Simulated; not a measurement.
**Ca and its substituted relatives**

All numbers below come from an electronic-structure code, DFT PBE, scalar-relativistic, plane waves, PAW. (420 eV cutoff, 12×12×4 k-mesh, Gaussian smearing of 0.10 eV, no spin polarisation)

Reference structure (relaxed):

```cif
data_structure
_symmetry_space_group_name_H-M 'P 1'
_symmetry_Int_Tables_number 1
_cell_length_a 3.9022
_cell_length_b 3.9022
_cell_length_c 12.8086
_cell_angle_alpha 90.000
_cell_angle_beta 90.000
_cell_angle_gamma 120.000
_cell_volume 168.91
loop_
_atom_site_label
_atom_site_type_symbol
_atom_site_fract_x
_atom_site_fract_y
_atom_site_fract_z
_atom_site_occupancy
Ca1 Ca 0.00000 0.00000 0.00000 1
Ca2 Ca 0.33333 0.66667 0.25000 1
Ca3 Ca 0.00000 0.00000 0.50000 1
Ca4 Ca 0.66667 0.33333 0.75000 1
```

Each substitution replaces an element on all its sites; cell and atoms are then relaxed within the symmetry of the start. The crystals needn't be the stable forms of their compositions. Lengths are those of the primitive cell. Mesh and smearing follow each crystal's size and gap, and all runs are without spin polarisation.

Energies of formation count from the elements' standard states in the same functional (gases as molecules, bromine and mercury as crystals, carbon as graphite, phosphorus as black phosphorus), at zero temperature and without zero-point motion.

Spin-orbit coupling is left out, which matters for the bands and energies of heavy elements.

```csv
change,formula,V (Å³/atom),a (Å),b (Å),c (Å),gap (eV),space group,ΔH_f (eV/atom)
none,Ca,42.23,3.902,3.902,12.809,metal,P6_3/mmc (194),0.005
Ca→Mg,Mg,23.02,3.212,3.212,10.304,metal,P6_3/mmc (194),0.005
Ca→K,K,73.64,4.711,4.711,15.323,metal,P6_3/mmc (194),-0.001
Ca→Cd,Cd,22.98,3.031,3.031,11.552,metal,P6_3/mmc (194),0.003
Ca→Pb,Pb,31.93,3.562,3.562,11.624,metal,P6_3/mmc (194),0.005
```

Timing: 10 of the runs behind this took 3.5 s to 2.2 min of wall time each (median 17 s), on one thread of Arm Neoverse V1 or Intel Xeon 6975P-C (Granite Rapids), where recorded. Launch command of the longest: `dft run input.yaml --threads 1 --pin off --max-ram 2560MiB --backend cpu --events-out ev --progress --plain --runs-dir out`. Some hosts were shared, so the times are rough. The program was a development build.
